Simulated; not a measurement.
## Two inputs for TaNO

Cell: an entry of the Crystallography Open Database (COD), taken as it stands.

Space group P2_1/c (No. 14); a = 4.9680, b = 5.0370, c = 5.1850 Å, β = 99.56°.

```
site  Wyckoff  site symmetry       x       y       z
  Ta       4e              1  0.2921  0.0440  0.2150
   N       4e              1  0.4425  0.7529  0.4819
   O       4e              1  0.0650  0.3331  0.3439
```

One atom of each set is listed.

Reference run. The numbers come from a DFT calculation (PBE, plane waves and PAW (field gradients read without the response of the frozen cores, which leaves them typically 4 to 6 % off), scalar-relativistic, 420 eV cutoff, Γ-centred 4×4×4 k-points, Fermi–Dirac smearing 0.02 eV).

Q: The input is changed as follows: `hamiltonian.hubbard`: not typed → {sites: [{species: Ta, l: d, u_eff: 4.0}], double_counting: fll}; `scf.occupations.method`: fermi_dirac → methfessel_paxton; `scf.occupations.width`: 0.02 → 0.05. What happens to V_zz (10²¹ V/m²) and η?

A: 

```
site  V_zz reference  η reference  V_zz changed  η changed
  Ta          -13.90         0.50        -13.99       0.49
   N            1.12         0.46          0.89       0.47
   O           -2.93         0.78         -3.60       0.72
```

The largest change of V_zz is on O, from -2.93 to -3.60. In per cent, |V_zz| changes by +1 on Ta, -20 on N, +23 on O (all sites that start above 0.5). Its pressure is 9 GPa, against 5 GPa in the reference run. SCF iterations: 7 and 10.

On the reference run: At this cell the PBE pressure is 5 GPa, so with PBE the cell would grow if it were relaxed. The largest force is 0.5 eV/Å, so the atoms aren't at the calculated equilibrium and relaxing them would move these values. Without spin–orbit coupling the gradients at and beside Ta can be off by some per cent, at some sites by more.

Run times: of two timed runs behind this (inputs of 12 atoms), the shorter took 9.9 s of wall time and the longer 14 s, on one thread of AMD EPYC 9R14 (Zen 4). Launch command: `dft run input.yaml --threads 1 --pin off --max-ram 3072MiB --backend cpu --events-out ev --progress --plain --runs-dir out`. The hosts were shared, and the program was a development build.
